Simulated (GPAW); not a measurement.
Write an ASE script for GPAW 26.7.0 that does the following.

| Quantity | Value |
| --- | --- |
| Task | relaxation of cell and atoms |
| Functional | PBEsol |
| Potentials or basis | PAW data sets generated in the run's folder for this functional |
| Cutoff | 800 eV |
| Basis | pw |
| k mesh | 13 × 13 × 13 |
| Occupations | fermi-dirac, width 0.05 eV |
| Spin | no spin polarisation |
| Target pressure | -1 GPa |
| Maxiter | 150 |
| Optimizer | FIRE |
| Fmax | 0.05 eV/Å |
| Max steps | 100 |
| Target pressure | -1 GPa |
| Convergence | density=1e-05 forces=0.0001 |

The structure of BN lies in BN.xyz:

```xyz
2
Lattice="0.0000000000 1.8130010000 1.8130010000 1.8130010000 0.0000000000 1.8130010000 1.8130010000 1.8130010000 0.0000000000" Properties=species:S:1:pos:R:3 pbc="T T T"
N      0.9065005000      0.9065005000      0.9065005000
B      0.0000000000      0.0000000000      0.0000000000
```

The cell is a database's computed one.

One way to write it, as run:

run.py

```python
from ase.filters import FrechetCellFilter
from ase.io import read, write
from ase.optimize import FIRE
from ase.units import GPa
from gpaw import GPAW, PW, setup_paths

setup_paths.insert(0, '.')

atoms = read('BN.xyz')

calc = GPAW(mode=PW(800),
            xc='PBEsol',
            kpts={'size': (13, 13, 13), 'gamma': True},
            occupations={'name': 'fermi-dirac', 'width': 0.05},
            nbands=11,
            convergence={'density': 1e-05, 'forces': 0.0001},
            maxiter=150,
            txt='gpaw.txt')
atoms.calc = calc
opt = FIRE(FrechetCellFilter(atoms, scalar_pressure=-1 * GPa), trajectory='relax.traj', logfile='-')
done = opt.run(fmax=0.05, steps=100)
calc.write('gs.gpw')
write('result.traj', atoms)
print('Converged:', done)
print('Cell:', atoms.cell.cellpar().round(4))
print('Volume:', round(atoms.get_volume(), 4))
print(atoms.get_scaled_positions().round(5))
```

Potentials or basis: PAW data sets generated in the run's folder for this functional, pw.

Command:

```console
$ gpaw-setup -f PBEsol B N
$ OMP_NUM_THREADS=1 python run.py
```

It gave:

- Relaxed volume: 5.85 Å³/atom
- Relaxed cell: a = 2.548 Å, b = 2.548 Å, c = 2.548 Å, α = 60.00°, β = 60.00°, γ = 60.00°
- Space group after relaxing (to 0.05 Å): F-43m (No. 216)
- Energy change on relaxing (the enthalpy is what falls): -1.9 meV/atom
- Ionic steps: 4
- Pressure after relaxing: -0.7 GPa
- Band gap on the k mesh: 4.37 eV, indirect (least direct gap 8.81 eV)

Caveat: the real-space grid changes only in steps as the cell moves; an odd mesh through Γ misses points on the zone boundary, where band edges often lie.

It took 51 s on 1 thread of Arm Neoverse V1, on a shared host, peak memory 0.17 GiB.
